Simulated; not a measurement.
**CrTe (P6_3/mmc): further runs on one cell**

Aim: for CrTe (P6_3/mmc) in the cell below, make these runs: field gradients and densities at the nuclei; the cell as listed in the source.

Method: DFT PBE+U (U_eff = 3.7 eV on Cr 3d), scalar-relativistic, plane waves, PAW.

**1. Starting point**

Symmetry: P6_3/mmc, No. 194, hexagonal system. Conventional cell: a = 4.235 Å, b = 4.235 Å, c = 6.482 Å, α = 90.00°, β = 90.00°, γ = 120.00°. Cr (site symmetry -3m) is surrounded by 6 Te at 2.93 Å and 2 Cr at 3.24 Å. Around Te (site symmetry -6m2) lie 6 Cr at 2.93 Å.

Structure file:

```
Cr Te
1.0
     4.23486    0.00000    0.00000
    -2.11743    3.66749    0.00000
     0.00000    0.00000    6.48181
Cr Te
2 2
Direct
  0.00000 0.00000 0.00000
  0.00000 0.00000 0.50000
  0.33333 0.66667 0.25000
  0.66667 0.33333 0.75000
```

This cell comes from an earlier session at PBE+U (U_eff = 3.7 eV on Cr 3d): 25.168 Å³/atom at 0.06 GPa, on a 8×8×6 mesh.

**2. Field gradients and densities at the nuclei**

input.yaml reads:

```yaml
crystal:
  lattice:
    - [4.2348558384, 0.0, 0.0]
    - [-2.1174279192, 3.6674927374, 0.0]
    - [0.0, 0.0, 6.4818116124]
  atoms:
    - { symbol: Cr, position: [0.0, 0.0, 0.0], spin: 4.47 }
    - { symbol: Cr, position: [0.0, 0.0, 0.5], spin: 4.47 }
    - { symbol: Te, position: [0.3333333333, 0.6666666667, 0.25] }
    - { symbol: Te, position: [0.6666666667, 0.3333333333, 0.75] }
basis:
  ecutwfc: 420
  ecutrho_ratio: 4
kpoints:
  mp_grid: { grid: [8, 8, 6] }
hamiltonian:
  xc: pbe
  hubbard: { sites: [{ species: Cr, l: d, u_eff: 3.7 }] }
scf:
  occupations: { method: gaussian, width: 0.05 }
  lower_state_search: "off"
output:
  forces: true
  stress: true
  eigenvalues: true
  populations: true
  hubbard: { sites: [{ species: Cr, l: d }] }
  efg: { contact_densities: true, quadrupole_moments_barn: { Cr: -0.15 } }
magnetization:
  spin_polarized: true
checkpoint:
  read: start.run
  write: ck
  compress: false
  write_wavefunctions: false
  write_every: 100000
```

It reads its starting density from start.run, saved by an earlier run on this cell.

Command:

```
$ dft run input.yaml --threads 2 --pin off --max-ram 5120MiB --backend cpu --events-out ev --progress --plain --runs-dir out
```

Standard output:

```text
Warning: RAYON_NUM_THREADS=2 ignored (pool sized by the plan → 2); use --threads N
Cr: projections on atomic orbitals take those of the free atom [Ne] 3s2 3p6 3d5 4s1, of charge +0.00 (hamiltonian.pseudopotentials.projection_atoms); the dataset's partial waves leave at most 7.0e-7 of an orbital's norm unspanned inside its sphere
Te: projections on atomic orbitals take those of the free atom [Kr] 4d10 5s2 5p4, of charge +0.00 (hamiltonian.pseudopotentials.projection_atoms); the dataset's partial waves leave at most 7.8e-6 of an orbital's norm unspanned inside its sphere
Te: output.efg is read without spin–orbit coupling, which moves field gradients at and beside such atoms by some per cent and up to a factor of two; PAW files take it under magnetization.noncollinear and magnetization.spin_orbit
Engine: dft, aarch64-unknown-linux-gnu
Pseudopotentials: kind: paw
Pseudopotential: Cr, paw, valence charge 14, recommended cutoff 420 eV (normal), Cr.paw
Pseudopotential: Te, paw, valence charge 16, recommended cutoff 420 eV (normal), Te.paw
Functional definition: PBE
  parameter kappa = 0.804
  parameter beta = 0.06672455060314922
  exchange = pbe_x(kappa = kappa, mu = beta*pi^2/3)
  correlation = pbe_c(beta = beta)
Crystal: 4 atoms, lattice volume = 100.671 Å³
Basis set: ecut = 420 eV, 1959 PW (Γ), exchange–correlation on 60×60×90 points (8 copies of the dense FFT grid, shifted against one another)
Bands: 42, of which v1, the nominal top of the filled ones, is band 30 counted from 1 (29 counted from 0)
Symmetry: 24 space group operations
Space group: P63/mmc (ITA 194), of the structure as read, at distance tolerance 4.7e-5 Å
Magnetic group: BNS 194.263 (UNI 1493), of the structure as read, at distance tolerance 4.7e-5 Å
k-points: 40 of 384
Non-local potential: Cr, projectors of the file, l = 0: 3, l = 1: 2, l = 2: 3, l = 3: 1
Non-local potential: Te, projectors of the file, l = 0: 2, l = 1: 2, l = 2: 2, l = 3: 2
PAW form: soft (Blöchl's): semilocal exchange-correlation on the pseudo side does not see the compensation charge
PAW one-centre angular grid: Cr, 590 points (default); XC on 64 Gauss nodes
PAW one-centre angular grid: Te, 590 points (default); XC on 64 Gauss nodes
Initial density: read from a saved state, or passed on in memory by an earlier SCF of this step, an earlier step, the calling program or the single point that the run made first
Starting moments: Σ|m| = 8.94 μB on 2 of 4 sites; this step starts from the density that it was given
Initial wavefunctions: pseudopotential atomic-orbital guess
Functional: x = pbe(κ = 0.804, μ = 0.2195149727645171), c = pbe(β = 0.06672455060314922)
iter 1 solved again at ethr=7.70e-8 eV; its pass at ethr=3.10e-3 eV (dr2=4.62e-5 eV) is discarded
SCF iter   1: F=—  HF=-20712.932153 eV  |F-HF|=—  |Δ(HF+E_count)|=         —  Δρ=2.70e-7 (↑2.70e-7 ↓1.31e-7)  dr2=2.18e-10  dr2_m=1.09e-11  M=8.000 μB ∫|m|=9.645 μB  β_m=0.30  ethr=7.70e-8  ⟨swp⟩=4.0  Hψ=22772  notcnv=0
eigensolver tolerance schedule: the retry pair's looser diagonalisation over-reported the residual by 211575.45 of it (diagonalisation noise at an unbounded share of the residual, at the tolerance the schedule requests for it); recorded, not acted on — ethr = c·dr2/N_el stays at c = 1.0e-1
preconditioner: auto → Kerker (q_TF=auto, 2.503 Å⁻¹)  [metal: Δε(μ)=0.033 eV  Ē_g=8.919 eV  σ=0.050 eV  W_gap=0.34  n_scr=22 (ndim 8)  ℏωp=18.1 eV  f_vac=0.013  D(μ)=1.54/eV (n_scr^D=2)]
spin=Collinear: Kerker preconditioning applied to the charge; magnetization (m = ρ↑ − ρ↓) channel mixes plain (no charge-response kernel on spin).
SCF iter   2: F=-20712.932153 eV  HF=-20712.932153 eV  |F-HF|=1.09e-11  |Δ(HF+E_count)|=   4.95e-8  Δρ=1.64e-7 (↑1.64e-7 ↓4.66e-8)  dr2=2.80e-11  dr2_m=7.89e-12  M=8.000 μB ∫|m|=9.645 μB  ethr=1.00e-12  ⟨swp⟩=7.0  Hψ=12416  notcnv=0
SCF 1 converged in 2 iterations: F = -20712.932153 eV  dr2 = 2.80e-11
SCF converged after 2 iterations
Magnetization: 8.0000 μB (34.0000 up, 26.0000 down)
Absolute magnetization: 9.6521 μB (∫|ρ↑−ρ↓|, with the PAW one-centre terms)
Spin contamination: 0.6667 ħ² per cell (⟨S²⟩ above its minimum at these occupations)
Per-site moments (μB) at R_I (Å): [(4.065648816559203, 1.2099595338256572), (4.065648816559204, 1.2099595338256572), (-0.32764546946897255, 1.2099595338256572), (-0.32764546946897216, 1.2099595338256572)]
Free energy (F): -20712.932153 eV
Harris-Foulkes:  -20712.932153 eV  (|F-HF|=1.09e-11)
Internal energy: -20712.930225 eV  (E = F + TS)
E sigma→0 (E₀):  -20712.931189 eV
Entropy (-TS):   -0.001928 eV (-0.482 meV/atom)
Fermi energy:    10.146530 eV
--- Per-component energies (eV) ---
  E_band       = -1002.035655
  E_kinetic    = 1046.106858
  E_local      = -5851.240044  (includes V_loc(G=0)·N_el)
  E_nonlocal   = -445.324804
  E_hartree    = 3040.498226
  E_xc         = -523.206598
  E_vxc        = -558.122169  (∫ρ·V_xc dr)
  E_hubbard    = 1.995499  (on-site DFT+U / exact-exchange correction)
  E_vhub       = -14.161797  (the Hubbard potential's part of the band-sum identity)
  E_paw        = -11729.337739  (= ΣΔE_a)
  E_vpaw       = -1260.290932  (= ΣTr[D̂ρ^β])
  E_aug_tail   = 0.000382  (compensation charges beyond the density's cutoff)
  E_ewald      = -6252.422003
  E_smearing   = -0.001928  (= −TS)
  E_closure    = -0.000000  (closes the sum)
  Σ components = -20712.932153   (vs F -20712.932153, Δ=0.00e0)
--- Forces (eV/Å), atoms counted from 1 ---
  atom   1  Cr     0.00000000     0.00000000    -0.00000000
  atom   2  Cr    -0.00000000     0.00000000     0.00000000
  atom   3  Te     0.00000000     0.00000000    -0.00000000
  atom   4  Te    -0.00000000    -0.00000000     0.00000000
  max |Σ_I F_I| component: 2.10e-30 eV/Å
--- Stress (GPa, compression-positive) ---
        0.095903      -0.000000       0.000000
        0.000000       0.095903      -0.000000
        0.000000      -0.000000      -0.004007
  P = ⅓ Tr σ = 0.0626 GPa (0.626 kbar)
--- PAW observables at the nuclei: V_zz in 10²¹ V/m², potentials from the cell's mean, atoms counted from 1 ---
  atom   1  Cr V_zz =    -0.126861   η = 0.0000   by run symmetry: allowed   C_q = +0.4601 MHz
            electrostatic potential = -2860.121437 V   contact ρ = 76309.232628 e/Å³   contact ρ_s (e/Å³): all electrons -1.436147, valence +5.659500
  atom   2  Cr V_zz =    -0.126861   η = 0.0000   by run symmetry: allowed   C_q = +0.4601 MHz
            electrostatic potential = -2860.121437 V   contact ρ = 76309.232628 e/Å³   contact ρ_s (e/Å³): all electrons -1.436147, valence +5.659500
  atom   3  Te V_zz =    -1.583262   η = 0.0000   by run symmetry: allowed
            electrostatic potential = -8648.624100 V   contact ρ = 1468730.282037 e/Å³   contact ρ_s (e/Å³): all electrons +4.772743, valence +4.998492
  atom   4  Te V_zz =    -1.583262   η = 0.0000   by run symmetry: allowed
            electrostatic potential = -8648.624100 V   contact ρ = 1468730.282037 e/Å³   contact ρ_s (e/Å³): all electrons +4.772743, valence +4.998492
--- Band table (eV; the first three rows and the last of 80) ---
  k-point 0 ↑: bands = ["-61.9733", "-61.9726", "-33.4052", "-33.3801", "-33.3801", "-33.3764", "-33.3764", "-33.3644", "-26.4668", "-26.4668", "-26.4652", "-26.4652", "-26.4650", "-26.4650", "-26.4604", "-26.4604", "-26.4541", "-26.4527", "-1.9048", "-0.4790", "4.5070", "6.3212", "6.3212", "6.5059", "7.1297", "7.1297", "7.4467", "7.4467", "8.2451", "8.2451", "8.9990", "9.6088", "9.6088", "10.3196", "11.7325", "11.7325", "12.3866", "12.7538", "15.3513", "15.3513", "17.3178", "17.3178"]
  k-point 1 ↑: bands = ["-61.9729", "-61.9723", "-33.4026", "-33.3798", "-33.3798", "-33.3766", "-33.3766", "-33.3673", "-26.4667", "-26.4667", "-26.4654", "-26.4654", "-26.4647", "-26.4647", "-26.4607", "-26.4607", "-26.4540", "-26.4528", "-1.8342", "-0.6164", "4.7594", "6.3847", "6.3847", "6.5411", "7.1681", "7.1681", "7.3729", "7.3729", "8.0390", "8.0390", "8.8398", "9.6907", "9.8849", "9.8849", "11.6470", "11.6470", "12.9561", "12.9655", "15.3769", "15.3769", "16.8589", "16.8589"]
  k-point 2 ↑: bands = ["-61.9721", "-61.9717", "-33.3955", "-33.3792", "-33.3792", "-33.3773", "-33.3773", "-33.3751", "-26.4664", "-26.4664", "-26.4656", "-26.4656", "-26.4638", "-26.4638", "-26.4616", "-26.4616", "-26.4538", "-26.4531", "-1.6295", "-0.9442", "5.4076", "6.5425", "6.5683", "6.5683", "7.1530", "7.1530", "7.2798", "7.2798", "7.7095", "7.7095", "8.5107", "8.7506", "10.4238", "10.4238", "11.3875", "11.3875", "13.4253", "13.7259", "15.4862", "15.4862", "16.2133", "16.2133"]
  k-point 39 ↓: bands = ["-57.9406", "-57.9406", "-29.3999", "-29.3999", "-29.3989", "-29.3989", "-29.3929", "-29.3929", "-26.5257", "-26.5257", "-26.5251", "-26.5251", "-26.5245", "-26.5245", "-26.5242", "-26.5242", "-26.5193", "-26.5193", "-0.7153", "-0.7153", "5.8787", "5.8787", "6.6722", "6.6722", "8.6852", "8.6852", "13.6171", "13.6171", "14.1941", "14.1941", "14.6464", "14.6464", "14.7364", "14.7364", "15.2463", "15.2463", "15.6084", "15.6084", "16.4045", "16.4045", "17.9443", "17.9443"]
Occupation matrices written to <dir>
--- Löwdin populations: 4 sites ---
  site symbol       q [e]    m [muB]
     0     Cr     13.4732     4.4872
     1     Cr     13.4732     4.4872
     2     Te     16.4087    -0.5345
     3     Te     16.4087    -0.5345
  spilling = 0.003936 (of n_electrons = 60.000000)
--- Occupation matrices: 2 shells (run DFT+U table (all-electron-ortho-atomic); ε = 3.70e-4) ---
  Cr0 d_3D: site group D3d (-3m)
  Cr0 d_3D up     Tr n = 4.6509  λ = 0.849 0.849 0.980 0.986 0.986  [2× xz 0.32 Eg(1.00) | z2 1.00 A1g(1.00) | 2× x2-y2 0.32 Eg(1.00)]
  Cr0 d_3D dn     Tr n = 0.2553  λ = 0.021 0.021 0.028 0.093 0.093  [2× x2-y2 0.33 Eg(1.00) | z2 1.00 A1g(1.00) | 2× xz 0.33 Eg(1.00)]
  Cr1 d_3D: site group D3d (-3m)
  Cr1 d_3D up     Tr n = 4.6509  λ = 0.849 0.849 0.980 0.986 0.986  [2× xz 0.32 Eg(1.00) | z2 1.00 A1g(1.00) | 2× x2-y2 0.32 Eg(1.00)]
  Cr1 d_3D dn     Tr n = 0.2553  λ = 0.021 0.021 0.028 0.093 0.093  [2× x2-y2 0.33 Eg(1.00) | z2 1.00 A1g(1.00) | 2× xz 0.33 Eg(1.00)]
  Tr n, λ and their labels are of the run-group-symmetrised matrices; stabiliser: 24 of 48 elements of G0×{1,Θ} (closed), max defect 2.7e-15 at τ = 7.8e-5
```

Wall time 10 s (2 threads of Arm Neoverse V2, shared host); peak memory 0.65 GiB.

This gives: volume 25.168 Å³/atom, pressure 0.06 GPa, a metal on this mesh, moments in the atoms' spheres Cr 4.07; Te -0.33 μB.

```
site  Vzz (10²¹ V/m²)     η  isotope  CQ (MHz)
 Cr1           -0.127  0.00     53Cr      0.46
 Cr2           -0.127  0.00     53Cr      0.46
 Te3           -1.583  0.00        -         -
 Te4           -1.583  0.00        -         -
```

(Part 1 of 2 ends here.)
